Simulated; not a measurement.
Crystal: BaBrF.

```
CELL_PARAMETERS angstrom
4.50800 0.00000 0.00000
0.00000 4.50800 0.00000
0.00000 0.00000 7.44100
ATOMIC_POSITIONS crystal
Ba 0.00000 0.50000 0.80890
Ba 0.50000 0.00000 0.19110
Br 0.00000 0.50000 0.35030
Br 0.50000 0.00000 0.64970
F 0.50000 0.50000 0.00000
F 0.00000 0.00000 0.00000
```

Base run:

```yaml
Program: an electronic-structure code
Functional: HSE06
Potentials_or_basis: built-in PAW
Cutoff: "420 eV (not typed: the program's choice for these potentials)"
k_mesh: 4 × 4 × 4
Occupations: fermi-dirac, width 0.05 eV
Spin: no spin polarisation
```

Its results: band gap on the k mesh 6.06 eV, direct; pressure 0.7 GPa; largest force 0.024 eV/Å.

Q: The run is repeated on the same cell with these changes: functional from HSE06 to PBE0. What comes out?

A: Band gap on the k mesh 6.79 eV, direct; pressure 0.6 GPa; largest force 0.022 eV/Å.

Caveats: spin-orbit coupling is left out, which moves the levels of the heavy elements; the PAW data sets come from PBE, with cores solved anew for the run's functional, which leaves a small shift of forces and pressure; the thresholds are loose for stress.

Wall-clock times with 6 atoms in the input: HSE06 band structure, 94 s; PBE0 band structure, 1.7 min. They ran on one NVIDIA H100 GPU, with 2 threads of AMD EPYC 7R13 (Zen 3). This isn't a like-for-like benchmark. The hosts were shared, so the times are rough. The program was a development build.
